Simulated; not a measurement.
# Stress against strain in Cs₂O

```
CELL_PARAMETERS angstrom
2.12800 1.22860 6.33000
-2.12800 1.22860 6.33000
0.00000 -2.45720 6.33000
ATOMIC_POSITIONS crystal
Cs 0.25600 0.25600 0.25600
Cs 0.74400 0.74400 0.74400
O 0.00000 0.00000 0.00000
```

Atom numbers follow the list: Cs1, Cs2, O3.

The cell is COD entry 9009127, as deposited and not checked against the literature; nothing was relaxed.

No spin–orbit coupling, which matters for the heavy atoms here.

Theory: DFT, LDA, all-electron LAPW, scalar-relativistic.

Sampling and basis: a Γ-centred 8×8×8 k mesh, Fermi–Dirac smearing of 0.03 eV, basis error target 1 meV/atom, no spin polarisation.

The strain is applied along the Cartesian axes of the cell as listed (the other components stay zero). Fractional coordinates are held (clamped ions).

σ is the change of stress from the unstrained cell, whose pressure is -2.15 GPa (positive in compression); in σ tension is positive, so slopes are stress–strain coefficients at that pressure.

Only quantities that a quadratic follows smoothly over the whole series are listed; rougher ones are left out.

```csv
εzz,σzz (GPa),σxx (GPa)
-0.0200,-0.52,-0.33
-0.0100,-0.26,-0.16
0.0000,0.00,0.00
0.0200,0.51,0.27
```

**Question.** Fit the series and read off the stiffness at zero strain.

**Answer.** Least-squares fits y = p0 + p1 x + p2 x² to the rows give σzz (GPa): p1 = 25.8, p2 = -11; σxx (GPa): p1 = 15, p2 = -73. So C33 = 26 GPa and C13 = 15 GPa, for these axes.

**Question.** One run, at εzz = 0.0100, is withheld. Predict its row.

**Answer.** The fits give 0.26, 0.14; the run gave 0.26, 0.14.

Timing: 5 timed runs behind this (inputs of 3 atoms) took 38 to 67 s of wall time each (median 47 s), on one thread of Arm Neoverse V1 or Arm Neoverse V2. Launch command: `dft run input.yaml --threads 1 --pin off --max-ram 4096MiB --backend cpu --events-out ev --progress --plain --runs-dir out`. The hosts were shared, and the program was a development build.
